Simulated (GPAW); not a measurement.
Crystal: Cl.

```
Cl
1.0
     3.14500   -2.25000    0.00000
     3.14500    2.25000    0.00000
     0.00000    0.00000    8.21000
Cl
4
Direct
  0.37000 0.63000 0.40000
  0.13000 0.87000 0.90000
  0.63000 0.37000 0.60000
  0.87000 0.13000 0.10000
```

```yaml
Program: GPAW 26.7.0
Task: relaxation of cell and atoms
Functional: PBEsol
Dispersion: D4
Potentials_or_basis: PAW data sets generated in the run's folder for this functional
Cutoff: 600 eV
Basis: pw
k_mesh: 5 × 5 × 3
Occupations: fermi-dirac, width 0.05 eV
Spin: no spin polarisation
```

At the start: pressure -1.4 GPa; volume 29.05 Å³/atom.

Q: How do energy, volume and symmetry change on relaxing?

A: Over 22 steps the energy falls by 40.0 meV/atom and the volume is 24.16 Å³/atom (-16.8 %); space group Cmce (No. 64, to 0.05 Å).

The path:
```
step  energy change (eV)  largest force (eV/Å)  pressure (GPa)  volume (Å³)
   1              0.0000                0.1256           -1.37       116.19
   2             -0.0036                0.0994           -1.21       115.88
   3             -0.0168                0.3746           -0.48       113.89
   4             -0.0287                0.5410           -0.10       111.92
   5             -0.0671                0.8900            1.25       103.33
   6             -0.0890                0.6770            1.14       100.93
   7             -0.1166                0.1081           -0.23       100.72
   8             -0.1173                0.1052           -0.28       100.17
   9             -0.1189                0.1355           -0.40        99.62
  10             -0.1232                0.2153           -0.53        98.26
  11             -0.1313                0.2939           -0.57        95.92
  12             -0.1379                0.2699           -0.39        93.87
  13             -0.1427                0.1565           -0.13        93.60
  14             -0.1456                0.0212            0.17        94.16
  15             -0.1459                0.0218            0.14        94.27
  16             -0.1488                0.0248           -0.04        95.29
  17             -0.1535                0.0349           -0.25        96.57
  18             -0.1581                0.0487           -0.38        97.60
  19             -0.1605                0.0331           -0.25        97.53
  20             -0.1605                0.0047           -0.05        96.94
  21             -0.1603                0.0032           -0.03        96.76
  22             -0.1602                0.0044           -0.02        96.64
```

Final structure:
```xyz
4
Lattice="3.2173 -1.9126 0.0000 3.2173 1.9126 0.0000 0.0000 0.0000 7.8530" Properties=species:S:1:pos:R:3 pbc="T T T"
Cl    3.2173    0.5119    3.0430
Cl    3.2173    1.4008    6.9695
Cl    3.2173   -0.5119    4.8100
Cl    3.2173   -1.4008    0.8836
```

Caveat: the real-space grid changes only in steps as the cell moves; the volume moved by over 15 % at a fixed basis, so the end points are rough.

The PBEsol+D4 cell relaxation behind this (4 atoms in its input) took 7.3 min of wall time on one thread of Intel Xeon 6975P-C (Granite Rapids). The host was shared, so the time is rough.
